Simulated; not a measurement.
# WN2: how well frozen cores do

Aim: solve WN2 at one geometry with LAPW, all electrons and PAW with frozen cores, and see where they agree.

Computed with an electronic-structure code (DFT LDA, scalar-relativistic, unless a step's input says otherwise).

1 further run of the same task is left out (it didn't finish).

## Step 1: Starting point

The structure is trigonal, space group R-3m (No. 166). The conventional cell has a = 2.890 Å, b = 2.890 Å, c = 16.400 Å, α = 90.00°, β = 90.00°, γ = 120.00°. W (site symmetry -3m) is surrounded by 6 W at 2.89 Å and 8 N at 2.90 to 3.06 Å. Around N (site symmetry 3m) lie 3 N at 1.70 Å.

As a file:

```xyz
3
Lattice="1.4450 0.8343 5.4667 -1.4450 0.8343 5.4667 0.0000 -1.6685 5.4667" Properties=species:S:1:pos:R:3 pbc="T T T"
W     0.0000    0.0000    0.0000
N     0.0000    0.0000    2.9028
N     0.0000    0.0000   13.4972
```

The cell comes from a crystallographic database entry that wasn't checked; take it as a given geometry, which may be far from equilibrium.

Atoms are numbered in the order of the input: W1, N2, N3.

## Step 2: LAPW, all electrons

Input file input.yaml:

```yaml
crystal:
  lattice:
    - [1.4449992602, 0.8342707119, 5.46667]
    - [-1.4449992602, 0.8342707119, 5.46667]
    - [0.0, -1.6685414237, 5.46667]
  atoms:
    - { symbol: W, position: [0.0, 0.0, 0.0] }
    - { symbol: "N", position: [0.177, 0.177, 0.177] }
    - { symbol: "N", position: [0.823, 0.823, 0.823] }
kpoints:
  mp_grid: { grid: [16, 16, 16] }
  band_path:
    path:
      - [0.0, 0.0, 0.0]
      - [0.5, 0.5, 0.5]
      - [0.8178067099, 0.1821932901, 0.5]
      - [0.5, -0.1821932901, 0.1821932901]
      - [0.5, 0.0, 0.0]
      - [0.0, 0.0, 0.0]
      - [0.341096645, -0.341096645, 0.0]
      - [0.658903355, 0.0, 0.341096645]
      - [0.5, 0.0, 0.5]
    npoints: 14
scf:
  occupations: { method: fermi_dirac, width: 0.08 }
hamiltonian:
  xc: lda
  pseudopotentials: { kind: all_electron, lapw: { basis_error: 0.0005 } }
output:
  forces: true
  stress: true
  eigenvalues: true
  fatbands: true
  populations: true
  dos: { projected: true, de: 0.2, e_range: [-14, 8] }
```

Launch:

```
dft run input.yaml --threads 1 --pin off --max-ram 4096MiB --backend cpu --events-out ev --progress --plain --runs-dir out
```

The log of the run:

```text
W: projections on atomic orbitals take those of the free atom 1s2 2s2 2p6 3s2 3p6 3d10 4s2 4p6 4d10 4f14 5s2 5p6 5d4 6s2, of charge +0.00 (hamiltonian.pseudopotentials.projection_atoms)
N: projections on atomic orbitals take those of the free atom 1s2 2s2 2p3, of charge +0.00 (hamiltonian.pseudopotentials.projection_atoms)
LAPW: plane waves up to 11.025 Å⁻¹, error target 5.0e-4 eV per atom; small_component_spin mean_spin; N in spheres of 0.851 Å, 7 of its electrons in bands, Dirac shells []; W in spheres of 1.173 Å, 46 of its electrons in bands, Dirac shells []
Engine: dft
Pseudopotentials: kind: all_electron
Pseudopotential: W, LAPW, valence charge 46, Koelling and Harmon's equation, gaussian nucleus
Pseudopotential: N, LAPW, valence charge 7, Koelling and Harmon's equation, gaussian nucleus
Functional definition: SPW92
  exchange = slater_x
  correlation = pw_c
Crystal: 3 atoms, lattice volume = 39.541 Å³
Basis set: ecut = 463.1407311646523 eV, 877 PW (Γ), FFT grids on a1−a3, a2−a3, a3, exchange–correlation at level 2
Bands: 36, of which v1, the nominal top of the filled ones, is band 30 counted from 1 (29 counted from 0)
Symmetry: 12 space group operations
Space group: R-3m (ITA 166), of the structure as read, at distance tolerance 3.4e-5 Å
k-points: 417 of 4096
Non-local potential: W, projectors of the file, none
Non-local potential: N, projectors of the file, none
Initial density: superposition of atomic densities (chi_scale 0.1, normalization cell, long waves kept (reshape's long-wave potential 0.35 eV rms))
Initial wavefunctions: plane waves of lowest kinetic energy (no species holds an atomic orbital)
Functional: x = slater, c = lda
iter 1 solved again at ethr=2.58e-3 eV; its pass at ethr=1.00e-1 eV (dr2=1.55e0 eV) is discarded
SCF iter   1: F=—  HF=-441899.581688 eV  |F-HF|=—  |Δ(HF+E_count)|=         —  Δρ=6.06e-2  dr2=1.55e0  ethr=2.58e-3  ⟨swp⟩=2.0  Hψ=93637  notcnv=0
preconditioner: auto → LDOS  [metal: Δε(μ)=0.005 eV  Ē_g=19.185 eV  σ=0.080 eV  W_gap=0.01  n_scr=16 (ndim 8)  ℏωp=32.3 eV  f_vac=0.022  D(μ)=2.13/eV (n_scr^D=22)  β→1.0]
SCF iter   2: F=—  HF=-441899.059249 eV  |F-HF|=—  |Δ(HF+E_count)|=   5.22e-1  Δρ=2.72e-2  dr2=1.76e-1  ethr=2.58e-3  ⟨swp⟩=3.0  Hψ=47161  notcnv=0
iter 3 solved again at ethr=2.59e-5 eV; its pass at ethr=2.94e-4 eV (dr2=1.56e-2 eV) is discarded
SCF iter   3: F=—  HF=-441898.963687 eV  |F-HF|=—  |Δ(HF+E_count)|=   9.56e-2  Δρ=5.89e-3  dr2=1.55e-2  ethr=2.59e-5  ⟨swp⟩=2.0  Hψ=78868  notcnv=0
SCF iter   4: F=—  HF=-441898.950593 eV  |F-HF|=—  |Δ(HF+E_count)|=         —  Δρ=2.03e-3  dr2=2.19e-3  ethr=2.59e-5  ⟨swp⟩=2.1  Hψ=43429  notcnv=0
the basis was enlarged: its passes take 292.3 KiB over the memory plan, 1 of 1 planned eigensolver slots
SCF iter   5: F=—  HF=-441898.945837 eV  |F-HF|=—  |Δ(HF+E_count)|=   4.76e-3  Δρ=5.77e-4  dr2=1.29e-4  ethr=3.64e-6  ⟨swp⟩=2.3  Hψ=43593  notcnv=0
SCF iter   6: F=—  HF=-441898.945673 eV  |F-HF|=—  |Δ(HF+E_count)|=   1.65e-4  Δρ=9.98e-5  dr2=3.06e-6  ethr=2.14e-7  ⟨swp⟩=2.0  Hψ=43221  notcnv=0
SCF iter   7: F=-441898.945670 eV  HF=-441898.945670 eV  |F-HF|=5.01e-9  |Δ(HF+E_count)|=   2.87e-6  Δρ=2.36e-5  dr2=9.62e-8  ethr=5.10e-9  ⟨swp⟩=2.3  Hψ=43456  notcnv=0
SCF 1 converged in 7 iterations: F = -441898.945670 eV  dr2 = 9.62e-8
NSCF: frozen V_eff on 113 k-points
SCF converged after 7 iterations
Free energy (F): -441898.945670 eV
Harris-Foulkes:  -441898.945670 eV  (|F-HF|=5.01e-9)
Internal energy: -441898.895882 eV  (E = F + TS)
E sigma→0 (E₀):  -441898.920776 eV
Entropy (-TS):   -0.049787 eV (-16.596 meV/atom)
Fermi energy:    14.153249 eV
--- Per-component energies (eV) ---
  E_band       = -7500.223575
  E_kinetic    = 494384.521484
  E_xc         = -8916.783988
  E_electrostatic = -927366.633379  (all electrons and nuclei)
  E_smearing   = -0.049787  (= −TS)
  E_closure    = 0.000000  (closes the sum)
  E_atoms      = -441876.580148  (free atoms, spherical and without spin; not in F)
  Σ components = -441898.945670   (vs F -441898.945670, Δ=0.00e0)
  Basis errors (estimates in eV, not in F): energy 2.2e-4 per atom: plane waves 2.0e-4 (1.2e-4 summed), levels above the bands 1.4e-25, relativity 1.2e-8, radial functions 1.7e-5, core shells 2.0e-10; eigenvalues (radial functions only) 1.1e-6; not estimated: angular momenta, meshes, grids; target (lapw.basis_error) 5.0e-4; muffin-tin radii N 0.851 Å, W 1.173 Å
--- Forces (eV/Å), atoms counted from 1 ---
  atom   1  W      0.00000000     0.00000000    -0.00000000
  atom   2  N      0.00000000     0.00000000     0.25962601
  atom   3  N      0.00000000    -0.00000000    -0.25962601
  max |Σ_I F_I| component: 0.00e0 eV/Å
--- Stress (GPa, compression-positive) ---
      -30.624498      -0.000000      -0.000000
        0.000000     -30.624498       0.000000
       -0.000000       0.000000     -23.057846
  P = ⅓ Tr σ = -28.1023 GPa (-281.023 kbar)
--- Band table (eV; the first three rows and the last of 417) ---
  k-point 0: bands = ["-548.8662", "-403.4409", "-403.3292", "-403.3292", "-361.9285", "-361.9283", "-219.0221", "-218.9983", "-218.9983", "-218.9028", "-218.9028", "-60.2020", "-24.6580", "-23.8254", "-23.8254", "-14.6263", "-14.5934", "-14.5934", "-14.5505", "-14.5505", "-14.4629", "-14.4254", "-5.8570", "6.1169", "7.8705", "8.8513", "8.8513", "9.9150", "13.1119", "13.8981", "13.8981", "16.0957", "16.2991", "16.2991", "16.4905", "16.4905"]
  k-point 1: bands = ["-548.8662", "-403.4409", "-403.3292", "-403.3292", "-361.9285", "-361.9283", "-219.0221", "-218.9983", "-218.9983", "-218.9028", "-218.9028", "-60.1999", "-24.6542", "-23.8548", "-23.8323", "-14.6259", "-14.5941", "-14.5936", "-14.5505", "-14.5501", "-14.4620", "-14.4265", "-5.7912", "6.0352", "8.0225", "8.1565", "8.7587", "10.6633", "13.1691", "13.7754", "14.0249", "15.8389", "16.1772", "16.3995", "16.4534", "16.5106"]
  k-point 2: bands = ["-548.8662", "-403.4409", "-403.3292", "-403.3292", "-361.9285", "-361.9283", "-219.0221", "-218.9983", "-218.9983", "-218.9028", "-218.9028", "-60.1937", "-24.6432", "-23.9379", "-23.8518", "-14.6248", "-14.5961", "-14.5940", "-14.5506", "-14.5490", "-14.4595", "-14.4298", "-5.5950", "5.5939", "7.4550", "8.5040", "8.5119", "11.6348", "13.3125", "13.4870", "14.4000", "15.2770", "15.6657", "16.3269", "16.6510", "16.9121"]
  k-point 416: bands = ["-548.8662", "-403.4409", "-403.3292", "-403.3292", "-361.9285", "-361.9283", "-219.0221", "-218.9983", "-218.9983", "-218.9028", "-218.9028", "-60.2020", "-24.6586", "-23.8254", "-23.8254", "-14.6263", "-14.5934", "-14.5934", "-14.5505", "-14.5505", "-14.4629", "-14.4254", "-5.8152", "5.2600", "8.8175", "8.8653", "8.8653", "9.7351", "13.8594", "13.8594", "14.3110", "15.7140", "16.3341", "16.3341", "16.4510", "16.4510"]
--- Löwdin populations: 3 sites ---
  site symbol       q [e]
     0      W     73.6178
     1      N      7.1232
     2      N      7.1232
  spilling = 0.001544 (of n_electrons = 88.000000)
```

Run time: 4 min. Hardware: 1 thread of Arm Neoverse V2, shared host; peak memory 2.3 GiB.

Result: pressure -28.10 GPa; no gap; largest force 0.260 eV/Å.

At the corners of the path (eV, zero at the Fermi level):

| point | band 28 | band 29 | band 30 | band 31 | band 32 | band 33 | band 34 |
| --- | --- | --- | --- | --- | --- | --- | --- |
| Γ | -4.24 | -1.04 | -0.26 | -0.26 | 1.94 | 2.15 | 2.15 |
| T | -4.42 | -0.29 | -0.29 | 0.16 | 1.56 | 2.18 | 2.18 |
| H2 | -1.24 | -1.05 | -0.42 | -0.38 | 1.36 | 2.76 | 3.22 |
| H0 | -1.24 | -1.05 | -0.42 | -0.38 | 1.36 | 2.76 | 3.22 |
| L | -3.68 | -1.18 | -0.52 | 0.99 | 1.43 | 2.87 | 4.60 |
| Γ | -4.24 | -1.04 | -0.26 | -0.26 | 1.94 | 2.15 | 2.15 |
| S0 | -1.15 | -1.13 | -0.59 | -0.24 | 1.34 | 2.89 | 3.10 |
| S2 | -1.15 | -1.13 | -0.59 | -0.24 | 1.34 | 2.89 | 3.10 |
| F | -2.44 | -2.16 | -0.77 | 1.26 | 1.84 | 3.20 | 4.60 |

States per cell in windows of 1 eV (zero at the Fermi level; grid of 0.20 eV, so sharp peaks spill over the borders):

| from | to | total | W 5d | N 2p | W 6s | N 2s |
| --- | --- | --- | --- | --- | --- | --- |
| -10 | -9 | 0.17 | 0.00 | 0.07 | 0.00 | 0.10 |
| -9 | -8 | 0.57 | 0.00 | 0.46 | 0.02 | 0.08 |
| -8 | -7 | 0.89 | 0.01 | 0.82 | 0.04 | 0.02 |
| -7 | -6 | 1.29 | 0.04 | 1.13 | 0.08 | 0.03 |
| -6 | -5 | 1.10 | 0.12 | 0.85 | 0.09 | 0.04 |
| -5 | -4 | 0.68 | 0.15 | 0.36 | 0.13 | 0.02 |
| -4 | -3 | 1.40 | 0.82 | 0.33 | 0.20 | 0.04 |
| -3 | -2 | 1.35 | 0.70 | 0.49 | 0.07 | 0.08 |
| -2 | -1 | 1.96 | 1.03 | 0.56 | 0.08 | 0.26 |
| -1 | 0 | 2.71 | 1.67 | 0.65 | 0.12 | 0.19 |
| 0 | 1 | 2.56 | 1.49 | 0.69 | 0.16 | 0.15 |
| 1 | 2 | 3.13 | 2.12 | 0.67 | 0.19 | 0.08 |
| 2 | 3 | 1.75 | 0.86 | 0.65 | 0.09 | 0.04 |
| 3 | 4 | 1.35 | 0.25 | 0.92 | 0.04 | 0.09 |
| 4 | 5 | 1.28 | 0.28 | 0.81 | 0.05 | 0.07 |

## Step 3: PAW with frozen cores

Changes to input.yaml since step 2:

```diff
@@ -27,3 +27,3 @@
   xc: lda
-  pseudopotentials: { kind: all_electron, lapw: { basis_error: 0.0005 } }
+  pseudopotentials: { kind: paw }
 output:
@@ -32,4 +32,9 @@
   eigenvalues: true
-  fatbands: true
+  efg: { contact_densities: true }
   populations: true
+  bader: true
   dos: { projected: true, de: 0.2, e_range: [-14, 8] }
+  write_density: true
+  write_potential: true
+  elf: true
+  volumetric_format: npy
```

Launch:

```
dft run input.yaml --threads 1 --pin off --max-ram 4096MiB --backend cpu --events-out ev --progress --plain --runs-dir out
```

The log of the run:

```text
basis.fft_grid_basis auto: the FFT boxes are laid along the combinations [[1, -1, 0], [0, 1, 0], [0, -1, 1]] of the cell's own vectors, 2.890, 5.716 and 2.890 Å long. The dense box has 20×40×20 points. Along the cell's own vectors, as sized, it would have 40×40×40, 4.00 times as many. Of the 12 symmetry operations that the crystal satisfies within crystal.symmetry.tolerance (time reversal apart; of a slab, those that keep its plane) the dense box along the cell's own vectors carries 12, and the one as laid loses 8 of those. basis.fft_grid_basis: typed keeps the cell's own vectors: state it where this run's energies or levels are differenced outside the engine with another run's, or held beside a run that keeps those vectors. Those combinations have planes normal to reciprocal vector 3, as the cell's own vectors have. Each planar average written beside output.write_density, output.write_potential has a row for each plane of the box: 20. The volumetric files lie along those combinations, not along the cell's own vectors: a cube or XSF file states them, and fields.json those of NumPy files.
W: output.efg is read without spin–orbit coupling, which moves field gradients at and beside such atoms by some per cent and up to a factor of two; PAW files take it under magnetization.noncollinear and magnetization.spin_orbit
[... 1 set-up line as earlier in the session ...]
Pseudopotentials: kind: paw
Pseudopotential: W, paw, valence charge 14, recommended cutoff 420 eV (normal)
Pseudopotential: N, paw, valence charge 5, recommended cutoff 420 eV (normal)
[... 3 set-up lines as earlier in the session ...]
Crystal: 3 atoms, lattice volume = 39.541 Å³
Basis set: ecut = 420 eV, 781 PW (Γ), FFT grids on a1−a2, a2, −a2+a3
Bands: 16, of which v1, the nominal top of the filled ones, is band 12 counted from 1 (11 counted from 0)
[... 2 set-up lines as earlier in the session ...]
k-points: 417 of 4096
Non-local potential: W, projectors of the file, l = 0: 3, l = 1: 2, l = 2: 2, l = 3: 1
Non-local potential: N, projectors of the file, l = 0: 2, l = 1: 2, l = 2: 1
PAW form: soft (Blöchl's): semilocal exchange-correlation on the pseudo side does not see the compensation charge
PAW frozen core: W, regenerated for the run's functional, and the local potential with it (the file was generated under x = pbe(κ = 0.804, μ = 0.2195149727645171), c = pbe(β = 0.06672455060314922))
PAW frozen core: N, regenerated for the run's functional, and the local potential with it (the file was generated under x = pbe(κ = 0.804, μ = 0.2195149727645171), c = pbe(β = 0.06672455060314922))
PAW one-centre angular grid: W, 590 points (default); XC on 64 Gauss nodes
PAW one-centre angular grid: N, 110 points (default); XC on 64 Gauss nodes
Initial density: superposition of atomic densities (neutral atoms: chi_scale 0, normalization atom), corrected by the library's trained network
Initial wavefunctions: pseudopotential atomic-orbital guess
[... 1 set-up line as earlier in the session ...]
SCF iter   1: F=—  HF=-10869.014574 eV  |F-HF|=—  |Δ(HF+E_count)|=         —  Δρ=1.49e-2  dr2=7.83e-2  ethr=1.77e-3  ⟨swp⟩=5.1  Hψ=28825  notcnv=0
preconditioner: auto → none  [metal: Δε(μ)=0.003 eV  Ē_g=7.974 eV  σ=0.080 eV  W_gap=0.01  n_scr=4 (ndim 8)  ℏωp=23.6 eV  f_vac=0.000  D(μ)=2.42/eV (n_scr^D=28)  sad-step TF]
SCF iter   2: F=—  HF=-10869.006287 eV  |F-HF|=—  |Δ(HF+E_count)|=   8.29e-3  Δρ=7.16e-3  dr2=2.47e-2  ethr=3.26e-4  ⟨swp⟩=1.0  Hψ=10008  notcnv=0
SCF iter   3: F=—  HF=-10869.003206 eV  |F-HF|=—  |Δ(HF+E_count)|=   3.08e-3  Δρ=8.48e-4  dr2=1.43e-4  ethr=1.03e-4  ⟨swp⟩=1.1  Hψ=6693  notcnv=0
SCF iter   4: F=—  HF=-10869.003198 eV  |F-HF|=—  |Δ(HF+E_count)|=   8.21e-6  Δρ=2.56e-4  dr2=4.92e-5  ethr=5.94e-7  ⟨swp⟩=2.2  Hψ=9259  notcnv=0
SCF iter   5: F=—  HF=-10869.003192 eV  |F-HF|=—  |Δ(HF+E_count)|=   5.50e-6  Δρ=2.62e-5  dr2=1.53e-7  ethr=2.05e-7  ⟨swp⟩=1.0  Hψ=6680  notcnv=0
SCF iter   6: F=-10869.003192 eV  HF=-10869.003192 eV  |F-HF|=4.44e-9  |Δ(HF+E_count)|=   5.52e-8  Δρ=6.75e-6  dr2=1.05e-8  ethr=4.17e-10  ⟨swp⟩=9.1  Hψ=44448  notcnv=0
SCF 1 converged in 6 iterations: F = -10869.003192 eV  dr2 = 1.05e-8
NSCF: frozen V_eff on 113 k-points
SCF converged after 6 iterations
Free energy (F): -10869.003192 eV
Harris-Foulkes:  -10869.003192 eV  (|F-HF|=4.44e-9)
Internal energy: -10868.953377 eV  (E = F + TS)
E sigma→0 (E₀):  -10868.978285 eV
Entropy (-TS):   -0.049815 eV (-16.605 meV/atom)
Fermi energy:    11.464397 eV
--- Per-component energies (eV) ---
  E_band       = -205.939131
  E_kinetic    = 683.897786
  E_local      = -1254.029348  (includes V_loc(G=0)·N_el)
  E_nonlocal   = 104.226313
  E_hartree    = 402.229194
  E_xc         = -375.033981
  E_vxc        = -379.278960  (∫ρ·V_xc dr)
  E_paw        = -8541.202224  (= ΣΔE_a)
  E_vpaw       = -165.214155  (= ΣTr[D̂ρ^β])
  E_aug_tail   = 0.000081  (compensation charges beyond the density's cutoff)
  E_ewald      = -1889.484441
  E_core_change = 0.443241  (= ΣΔE_core)
  E_smearing   = -0.049815  (= −TS)
  E_closure    = 0.000000  (closes the sum)
  Σ components = -10869.003192   (vs F -10869.003192, Δ=0.00e0)
--- Forces (eV/Å), atoms counted from 1 ---
  atom   1  W     -0.00000000    -0.00000000     0.00000000
  atom   2  N      0.00000000     0.00000000     0.25803253
  atom   3  N      0.00000000    -0.00000000    -0.25803253
  max |Σ_I F_I| component: 5.55e-17 eV/Å
--- Stress (GPa, compression-positive) ---
      -30.662969       0.000000       0.000000
        0.000000     -30.662969       0.000000
       -0.000000       0.000000     -23.085441
  P = ⅓ Tr σ = -28.1371 GPa (-281.371 kbar)
--- PAW observables at the nuclei: V_zz in 10²¹ V/m², potentials from the cell's mean, atoms counted from 1 ---
  atom   1  W  V_zz =   +57.778372   η = 0.0000   by run symmetry: allowed
            electrostatic potential = -14806.214597 V   contact ρ = 8788719.693520 e/Å³
  atom   2  N  V_zz =    -7.060669   η = 0.0000   by run symmetry: allowed
            electrostatic potential = -517.483326 V   contact ρ = 1403.698001 e/Å³
  atom   3  N  V_zz =    -7.060669   η = 0.0000   by run symmetry: allowed
            electrostatic potential = -517.483326 V   contact ρ = 1403.698001 e/Å³
--- Band table (eV; the first three rows and the last of 417) ---
  k-point 0: bands = ["-62.9176", "-27.3672", "-26.5196", "-26.5196", "-8.5491", "3.4294", "5.1847", "6.1667", "6.1667", "7.2214", "10.4207", "11.2138", "11.2138", "13.4048", "13.6169", "13.6169"]
  k-point 1: bands = ["-62.9155", "-27.3634", "-26.5490", "-26.5265", "-8.4833", "3.3478", "5.3365", "5.4704", "6.0741", "7.9715", "10.4779", "11.0911", "11.3406", "13.1505", "13.4845", "13.7110"]
  k-point 2: bands = ["-62.9093", "-27.3524", "-26.6322", "-26.5460", "-8.2868", "2.9072", "4.7683", "5.8178", "5.8275", "8.9435", "10.6221", "10.8018", "11.7155", "12.5871", "12.9756", "13.6340"]
  k-point 416: bands = ["-62.9176", "-27.3678", "-26.5196", "-26.5196", "-8.5075", "2.5738", "6.1293", "6.1819", "6.1819", "7.0430", "11.1752", "11.1752", "11.6241", "13.0203", "13.6502", "13.6502"]
--- Löwdin populations: 3 sites ---
  site symbol       q [e]
     0      W     13.6153
     1      N      5.1245
     2      N      5.1245
  spilling = 0.005657 (of n_electrons = 24.000000)
--- Bader charges: 3 sites ---
  site symbol  charge [e]  shift [e]
     0      W      0.3967     0.0000
     1      N     -0.1984     0.0000
     2      N     -0.1984     0.0000
  estimated error of the sums over rays = 2.8e-4 e
```

It took 36 s on 1 thread of Arm Neoverse V2, shared host; peak memory 0.52 GiB.

In short: pressure -28.14 GPa; no gap; largest force 0.258 eV/Å; Vzz W1 57.8 (η = 0.00), N2 -7.06 (η = 0.00) (10²¹ V/m²).

| atom | Bader charge (e) | basin volume (Å³) |
| --- | --- | --- |
| W1 | +0.40 | 20.52 |
| N2 | -0.20 | 9.51 |

The fields are shown in the conventional cell of this run's space group, carried over from its grid by interpolation.

Density in a lattice plane of the grid's cell (edges 2.89 and 16.40 Å, at 0.000 of the third edge), which holds W and N.

Values in e/Å³, 12 rows by 6 columns:
```
0.17 0.14 0.11 0.11 0.11 0.14
3.67 2.01 0.57 0.48 0.57 2.00
0.19 0.15 0.11 0.10 0.11 0.15
0.29 0.37 0.85 1.52 0.85 0.37
0.07 0.08 0.11 0.13 0.11 0.08
0.06 0.14 0.55 1.07 0.55 0.14
0.07 0.08 0.11 0.13 0.11 0.08
0.29 0.37 0.85 1.52 0.85 0.37
0.19 0.15 0.11 0.10 0.11 0.15
3.67 2.00 0.57 0.48 0.57 2.01
0.17 0.14 0.11 0.11 0.11 0.14
3.59 4.72 0.95 0.35 0.95 4.72
```
Columns run along the first of these edges and rows up along the second, over one cell in 6 and 12 even steps from the bottom left corner. Atoms in the plane (fractional): W at (0.00, 0.00), N at (1.00, 0.18), N at (1.00, 0.82).

ELF in the same plane.

Ten even steps from '0' (0.00) to '9' (0.80):
```
642424
311211
994649
993239
421112
543334
643534
432123
002320
014741
002320
432123
643534
543334
421112
993239
994649
311211
642424
074447
```
Columns run along the first of these edges and rows up along the second, over one cell in 6 and 20 even steps from the bottom left corner. Atoms in the plane (fractional): W at (0.00, 0.00), N at (1.00, 0.18), N at (1.00, 0.82).

Both are smooth fields of the valence electrons: close to the nuclei they are not physical.

Maxima of ELF outside the ion cores: 0.91 beside N, off the lines to its neighbours, 0.6 Å from N; 0.54 between the atoms, 1.8 Å from W.

## Step 4: Comparison

| method | pressure (GPa) | largest force (eV/Å) | Vzz W1 (10²¹ V/m²) | Vzz N2 (10²¹ V/m²) | SCF cycles, by the record's count |
| --- | --- | --- | --- | --- | --- |
| LAPW | -28.10 | 0.260 | – | – | 7 |
| PAW | -28.14 | 0.258 | 57.78 | -7.06 | 6 |

## Step 5: Summary of results

```
           quantity                        value
           pressure  LAPW -28.10, PAW -28.14 GPa
         gap (LAPW)                         none
      largest force   LAPW 0.260, PAW 0.258 eV/Å
Bader charges (PAW)         W1 +0.40, N2 -0.20 e
  highest ELF (PAW)          0.91, 0.61 Å from N
```

What this shows: At this geometry the cell is under tension of 28.1 GPa, so it would shrink if let go. There is no gap at this level; the crystal is a metal here. Within 0.3 eV of the Fermi level the largest projected share is W 5d (59 %). The projection holds only the free atom's occupied shells (W 6s, W 5d, N 2s, N 2p in this range). In pressure, PAW differs from LAPW by -0.03 GPa. The forces differ by at most 2 meV/Å in a component, on a largest force of 0.260 eV/Å. The price, with the outputs that each input asks for: 4 min for LAPW against 36 s for PAW, about 7 to one. Spin-orbit coupling is left out, though the cell holds W; in elements this heavy it can shift bands and gaps by tenths of an eV.
